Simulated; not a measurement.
## SnO2 with Ge replacing Sn — gradients around a point defect

Defect: Ge replacing Sn, neutral cell, 36 atoms; a supercell of SnO2 (rutile type, P4_2/mnm) built from a refined structure from the COD, with all atoms left at the host's positions.

Space group Pmmm (No. 47); a = 6.7005, b = 6.7005, c = 9.5595 Å.

| site | Wyckoff | site symmetry | x | y | z |
| --- | --- | --- | --- | --- | --- |
| Ge | 1a | mmm | 0.0000 | 0.0000 | 0.0000 |
| Sn2 | 2q | mm2 | 0.0000 | 0.0000 | 0.3333 |
| Sn4 | 1f | mmm | 0.5000 | 0.5000 | 0.0000 |
| Sn5 | 2t | mm2 | 0.5000 | 0.5000 | 0.3333 |
| Sn7 | 2s | mm2 | 0.5000 | 0.0000 | 0.1667 |
| Sn8 | 1d | mmm | 0.5000 | 0.0000 | 0.5000 |
| Sn10 | 2r | mm2 | 0.0000 | 0.5000 | 0.1667 |
| Sn11 | 1g | mmm | 0.0000 | 0.5000 | 0.5000 |
| O13 | 2i | 2mm | 0.3071 | 0.0000 | 0.0000 |
| O14 | 4w | .m. | 0.3071 | 0.0000 | 0.3333 |
| O16 | 2k | 2mm | 0.8071 | 0.5000 | 0.0000 |
| O17 | 4x | .m. | 0.8071 | 0.5000 | 0.3333 |
| O19 | 4v | m.. | 0.5000 | 0.3071 | 0.1667 |
| O20 | 2p | m2m | 0.5000 | 0.3071 | 0.5000 |
| O22 | 4u | m.. | 0.0000 | 0.8071 | 0.1667 |
| O23 | 2n | m2m | 0.0000 | 0.8071 | 0.5000 |

One atom of each set is listed.

Method: Kohn–Sham DFT, PBE, plane waves and PAW, scalar-relativistic, 420 eV cutoff, Γ-centred 3×3×2 k-points, Fermi–Dirac smearing 0.01 eV.

C_Q = eQV_zz/h, which is 24.18 MHz for Q = 1 b and V_zz = 10²¹ V/m²; η = (V_xx − V_yy)/V_zz.

Moments used: Q(73Ge) = -196.0 mb; Q(17O) = -25.58 mb. A dash for C_Q marks nuclei without such a moment.

The last gradient column comes from a run on the pure host: its own cell of 6 atoms at the same lattice, PBE, 7×7×10 k-points, atoms as given. Small differences can come from the two k-meshes. The host run has forces up to 0.3 eV/Å, so its positions are off equilibrium and its gradients hang on them. Its pressure is 11 GPa.

(1) What gradients do the nuclei at and around the defect feel?

Answers

(1) The run is not spin-polarised.

| site | atoms alike | distance (Å) | V_zz (10²¹ V/m²) | η | C_Q (MHz) | V_zz (η) in the pure host |
| --- | --- | --- | --- | --- | --- | --- |
| Ge | 1 | 0.00 | -2.54 | 0.44 | 12.1 | Sn -5.62 (0.90) |
| O22 | 4 | 2.05 | -12.21 | 0.34 | 7.55 | -10.50 (0.10) |
| O13 | 2 | 2.06 | -12.15 | 0.44 | 7.52 | -10.50 (0.10) |
| Sn2 | 2 | 3.19 | -5.57 | 0.99 | – | -5.62 (0.90) |
| O16 | 2 | 3.59 | -10.82 | 0.09 | 6.70 | -10.50 (0.10) |
| Sn7 | 2 | 3.71 | -5.31 | 0.99 | – | -5.62 (0.90) |
| Sn10 | 2 | 3.71 | -5.81 | 0.72 | – | -5.62 (0.90) |
| O14 | 4 | 3.79 | -10.47 | 0.11 | 6.48 | -10.50 (0.10) |
| O19 | 4 | 4.24 | -10.57 | 0.11 | 6.54 | -10.50 (0.10) |
| Sn4 | 1 | 4.74 | 5.49 | 0.99 | – | -5.62 (0.90) |
| O17 | 4 | 4.80 | -10.39 | 0.10 | 6.43 | -10.50 (0.10) |
| O23 | 2 | 4.95 | -10.54 | 0.09 | 6.52 | -10.50 (0.10) |
| Sn8 | 1 | 5.84 | -5.69 | 0.84 | – | -5.62 (0.90) |
| O20 | 2 | 6.19 | -10.47 | 0.10 | 6.47 | -10.50 (0.10) |

The nearest sites are listed, then the nearest (where missing) and the farthest of each element: 14 of 16 sites, with |V_zz| up to 5.75 on the others.

Against the pure host, among the host's own atoms, the gradient tensor moves most on O22 at 2.05 Å, by 3.10 along its most changed direction (V_zz from -10.50 to -12.21); on O20, the farthest listed (6.19 Å), it moves by 0.04. On Sn4 the largest value lies along another axis than in the host, so the two V_zz can't be compared directly.

The impurity has 6 O at 2.05–2.06 Å.

The defect repeats with the cell of 36 atoms, so it feels its images. O16, Sn7, Sn10, O19, Sn4, O17 and O23 and others lie about as near to a second image as to the first, so V_zz and η there (zeros too) aren't those beside a lone defect. Without spin–orbit coupling (the program notes it for Sn) the gradients can shift by some per cent, and by up to a factor of two as the program warns. The cell keeps the host's lattice, and with the defect in it the PBE pressure is 8 GPa. The neighbours have not yet relaxed around the defect (largest force 2.0 eV/Å), and relaxing can change the values around it severalfold. Where η is near 1 the sign of V_zz means little.

Of two timed runs behind this (inputs of 6 to 36 atoms), the shorter needed 20 s of wall time and the longer 52 s, on one thread of Arm Neoverse N1 or Intel Xeon Platinum 8488C (Sapphire Rapids). Launch command: `dft run input.yaml --threads 1 --pin off --max-ram 3072MiB --backend cpu --events-out ev --progress --plain --runs-dir out`. The machines were shared with other jobs. The program was a development build.
